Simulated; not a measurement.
CdRh₂O₄, one structure, two calculations

Cell: a Materials Project structure (computed, not necessarily an observed phase).

Space group Fd-3m:1 (No. 227); a = 8.8123 Å.

| site | Wyckoff | site symmetry | x | y | z |
| --- | --- | --- | --- | --- | --- |
| Cd | 8a | -43m | 0.7500 | 0.7500 | 0.2500 |
| Rh | 16d | .-3m | 0.3750 | 0.3750 | 0.6250 |
| O | 32e | .3m | 0.6431 | 0.6431 | 0.8569 |

One atom of each set is listed; the run and its k-mesh use a cell of 14 atoms with edges of 6.23, 6.23, 6.23 Å.

First run. All values are calculated (DFT, PBE, plane waves and PAW, scalar-relativistic, 420 eV cutoff, Γ-centred 5×5×5 k-points, Fermi–Dirac smearing 0.02 eV), not measured.

| site | V_zz (10²¹ V/m²) | η |
| --- | --- | --- |
| Rh | -1.07 | 0.00 |
| O | -0.76 | 0.00 |

Second run. The same atoms and settings, except that the functional is r2SCAN and the cutoff is 500 eV.

**Question.** What does the second run give?

**Answer.** 

| site | V_zz | η | change of V_zz |
| --- | --- | --- | --- |
| Rh | -1.49 | 0.00 | -0.42 |
| O | -1.11 | 0.00 | -0.35 |

The largest change of V_zz is on Rh, from -1.07 to -1.49. In per cent, |V_zz| changes by +40 on Rh, +47 on O (all sites that start above 0.5). Sites without a gradient aren't listed.

With these PAW files V_zz is typically within 2 to 3 % of all-electron values, but misses above 10 % occur on Rh.
For the first run: Without spin–orbit coupling (the program notes it for Cd and Rh) the gradients can shift by some per cent, and by up to a factor of two, as the program warns. With a gap of 0.9 eV on this mesh, small gradients can still move by 0.1 × 10²¹ V/m² or more as the k-mesh gets denser.
For the second run: Without spin–orbit coupling (the program notes it for Cd and Rh) the gradients can shift by some per cent, and by up to a factor of two, as the program warns.

Run times: of two timed runs behind this (inputs of 14 atoms), the shorter needed 16 s of wall time and the longer 37 s, on one thread of AMD EPYC 7R13 (Zen 3). Launch command: `dft run input.yaml --threads 1 --pin off --max-ram 2560MiB --backend cpu --events-out ev --progress --plain --runs-dir out`. The hosts were shared, so the times are rough. The program was a development build.
